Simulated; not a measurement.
## Sr3MoO6: what symmetry allows forces and stress to be

```xyz
10
Lattice="0.0000 4.4747 4.4747 4.4747 0.0000 4.4747 4.1311 4.1311 0.3436" Properties=species:S:1:pos:R:3 pbc="T T T"
Sr    2.1526    2.1526    2.3222
Sr    6.4533    6.4533    6.9709
Sr    4.3029    4.3029    4.6466
Mo    0.0000    0.0000    0.0000
O     2.0255    4.5088    4.4407
O     6.5803    4.0970    4.8525
O     4.5088    2.0255    4.4407
O     4.0970    6.5803    4.8525
O     4.0970    4.0970    2.3691
O     4.5088    4.5088    6.9240
```

Level of theory: DFT PBE, scalar-relativistic, plane waves, PAW.

Cutoff 420 eV; k points 6×6×6 on the computed 10-atom cell (Γ-centred); Gaussian smearing, width 0.02 eV; no spin polarisation.

This distorted cell has space group R-3m, with 12 operations.

Question: Without a calculation: in which directions can each atom feel a force?

Answer: A force must be left unchanged by every operation that keeps its atom in place, so it lies in the space that those operations leave fixed. Atoms that the group maps onto each other feel forces of one size.
| atom | site symmetry | operations at the site | equivalent to atom | allowed force (Cartesian) |
| --- | --- | --- | --- | --- |
| Sr1 | 3m | 6 | 1 | along (0.58, 0.58, -0.58) |
| Sr2 | 3m | 6 | 1 | along (0.58, 0.58, -0.58) |
| Sr3 | -3m | 12 | 3 | none |
| Mo4 | -3m | 12 | 4 | none |
| O5 | .m | 2 | 5 | in the plane normal to (0.00, 0.71, 0.71) |
| O6 | .m | 2 | 5 | in the plane normal to (0.00, 0.71, 0.71) |
| O7 | .m | 2 | 5 | in the plane normal to (0.71, 0.00, 0.71) |
| O8 | .m | 2 | 5 | in the plane normal to (0.71, 0.00, 0.71) |
| O9 | .m | 2 | 5 | in the plane normal to (0.71, -0.71, 0.00) |
| O10 | .m | 2 | 5 | in the plane normal to (0.71, -0.71, 0.00) |

That leaves 3 independent force components of 30. A relaxation in this cell that keeps the symmetry moves the atoms in these directions alone.

Question: And the stress tensor?

Answer: It must be invariant under the point group, which leaves 2 independent components: xx = yy, xx = zz, yy = zz, yz = xz. Further linear relations between components hold in this frame.

Question: Do the computed values obey this?

Answer: Yes. Forces (eV/Å):
```
Sr1  0.561  0.561 -0.561
Sr2 -0.561 -0.561  0.561
Sr3  0.000  0.000  0.000
Mo4  0.000  0.000  0.000
O5  -3.060 -0.273  0.273
O6   3.060  0.273 -0.273
O7  -0.273 -3.060  0.273
O8   0.273  3.060 -0.273
O9   0.273  0.273 -3.060
O10 -0.273 -0.273  3.060
```

Stress (GPa, compression positive, xx yy zz yz xz xy): -6.11 -6.11 -6.11 -0.78 -0.78 0.78. The program imposes the same operations on density, forces and stress, so this confirms the analysis and is no independent test of the calculation.

Cost: 1 run of about 0.48 core-minutes, on Arm Neoverse N1 (shared hosts).